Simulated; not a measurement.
**Quadrupolar parameters in Ba₆Lu₂W₃O₁₈**

The cell is a COD entry whose atoms were relaxed with PBE, the cell held.

```cif
data_Ba6Lu2W3O18
_symmetry_space_group_name_H-M 'R-3m:H'
_symmetry_Int_Tables_number 166
_cell_length_a 5.8490
_cell_length_b 5.8490
_cell_length_c 42.5650
_cell_angle_alpha 90.000
_cell_angle_beta 90.000
_cell_angle_gamma 120.000
loop_
_atom_site_label
_atom_site_type_symbol
_atom_site_symmetry_multiplicity
_atom_site_Wyckoff_symbol
_atom_site_fract_x
_atom_site_fract_y
_atom_site_fract_z
Ba1 Ba 6 c 0.0000 0.0000 0.1876
Ba3 Ba 6 c 0.0000 0.0000 0.3638
Ba5 Ba 6 c 0.0000 0.0000 0.0880
Lu Lu 6 c 0.0000 0.0000 0.2752
W9 W 3 a 0.0000 0.0000 0.0000
W10 W 6 c 0.0000 0.0000 0.4490
O12 O 18 h 0.8405 0.1595 0.4701
O18 O 18 h 0.1767 0.8233 0.6926
O24 O 18 h 0.8450 0.1550 0.5818
```

One atom of each set is listed; the run and its k-mesh use a cell of 29 atoms with edges of 14.58, 14.58, 14.58 Å.

All values are calculated (DFT, PBE, plane waves and PAW, scalar-relativistic, 420 eV cutoff, Γ-centred 4×4×4 k-points, Fermi–Dirac smearing 0.02 eV), not measured.

V_zz is the principal component of the electric field gradient with the largest magnitude, η = (V_xx − V_yy)/V_zz and C_Q = eQV_zz/h.

¹³⁵Ba: I = 3/2, Q = 153.0 mb; ¹⁷⁶Lu: I = 7, Q = 4970 mb; 17O: I = 5/2, Q = -25.58 mb. Quadrupole moments are those of Pyykkö's year-2017 table.

Task: Which values are expected at the nuclei?

Result: 

```json
{"site": "Ba1", "atoms": "2", "first shell": "12 O at 2.79–3.16 Å", "V_zz (10²¹ V/m²)": "0.052", "η": "0.00", "C_Q (MHz)": "0.191"}
{"site": "Ba3", "atoms": "2", "first shell": "12 O at 2.80–3.00 Å", "V_zz (10²¹ V/m²)": "-3.77", "η": "0.00", "C_Q (MHz)": "-14.0"}
{"site": "Ba5", "atoms": "2", "first shell": "12 O at 2.72–3.08 Å", "V_zz (10²¹ V/m²)": "-0.18", "η": "0.00", "C_Q (MHz)": "-0.684"}
{"site": "Lu", "atoms": "2", "first shell": "6 O at 2.14–2.25 Å", "V_zz (10²¹ V/m²)": "2.68", "η": "0.00", "C_Q (MHz)": "322"}
{"site": "W9", "atoms": "1", "first shell": "6 O at 1.93 Å", "V_zz (10²¹ V/m²)": "2.70", "η": "0.00", "C_Q (MHz)": "–"}
{"site": "W10", "atoms": "2", "first shell": "6 O at 1.85–2.05 Å", "V_zz (10²¹ V/m²)": "10.83", "η": "0.00", "C_Q (MHz)": "–"}
{"site": "O12", "atoms": "6", "first shell": "1 W at 1.85 Å; also 4 Ba at 2.72–2.95 Å", "V_zz (10²¹ V/m²)": "-1.86", "η": "0.04", "C_Q (MHz)": "1.15"}
{"site": "O18", "atoms": "6", "first shell": "1 W at 1.93 Å, 1 Lu at 2.25 Å, angle 177°; also 4 Ba at 2.93–3.08 Å", "V_zz (10²¹ V/m²)": "0.78", "η": "0.12", "C_Q (MHz)": "-0.485"}
{"site": "O24", "atoms": "6", "first shell": "1 W at 2.05 Å, 1 Lu at 2.14 Å, angle 172°; also 4 Ba at 2.80–3.16 Å", "V_zz (10²¹ V/m²)": "1.89", "η": "0.14", "C_Q (MHz)": "-1.17"}
```

An axis of threefold or higher order runs through Ba1, Ba3, Ba5, Lu, W9 and W10, so V_zz lies along it and η is zero. At O18 V_zz points along the shorter of its two bonds, to W (within 6°). At O24 V_zz points along the line of its two bonds (within 5°).

W has no stable isotope with a ground-state quadrupole moment in the table, so no C_Q is given.

Without spin–orbit coupling the gradients at and beside Lu and W can be off by some per cent, at some sites by more. The database positions were far from equilibrium, so the relaxed structure may not be the compound's real one.

The run behind this (29 atoms in its input) needed 13 min (wall time) on one thread of Arm Neoverse V2. Launch command: `dft run input.yaml --threads 1 --pin off --max-ram 3072MiB --backend cpu --events-out ev --progress --plain --runs-dir out`. The host was shared, and the program was a development build.
